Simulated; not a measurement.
# Al$_{2}$Ru: the gap against volume

Al$_{2}$Ru, Fddd, a = 4.738 Å, b = 8.053 Å, c = 8.835 Å. The structure is a Materials Project entry; whether it is the stable form wasn't checked. The program: PBE, PAW, 420 eV, Γ-centred 10×10×10 mesh on 6 atoms, Gaussian smearing 0.01 eV; no spin polarisation. Shape and atoms are relaxed at each volume; x = ln(V/V0) with V0 = 14.046 Å³/atom. The gap is read at the mesh points alone.

```tsv
x	gap y (eV)
-0.1278	0.133
-0.0943	0.122
-0.0619	0.111
-0.0305	0.098
0.0000	0.088
0.0296	0.077
0.0583	0.065
0.0953	?
```

Task: Fit a straight line to the other rows, give the volume deformation potential of the gap and its pressure coefficient, and predict the missing gap. B0 = 166.8 GPa.

Result: Means x = -0.03237, y = 0.099143; Σ(Δx)² = 0.02693, ΣΔxΔy = -0.009827; the slope is their ratio. y = 0.08733 − 0.3650 x. The slope is the deformation potential a = dE_g/d ln V = -0.36 eV, and dE_g/dP = −a/B0 = 2.19 meV/GPa. At x = 0.0953 the fit asked for gives 0.053 eV. The run gave 0.051 eV, so the fit is 0.002 eV too high, a small miss on the scale of the series.

Semilocal functionals give gaps under the measured ones; changes of the gap mostly carry over better.

Wall time of the runs with 6 atoms in the input, where recorded: PBE cell relaxation, 22 s on 4 threads; PBE fixed-volume relaxation (7 runs), 64 s to 3.2 min each on one thread. They ran on various AMD EPYC, Arm Neoverse and Intel Xeon processors. Each time covers all that its run computed. The hosts were shared, and the program was a development build.
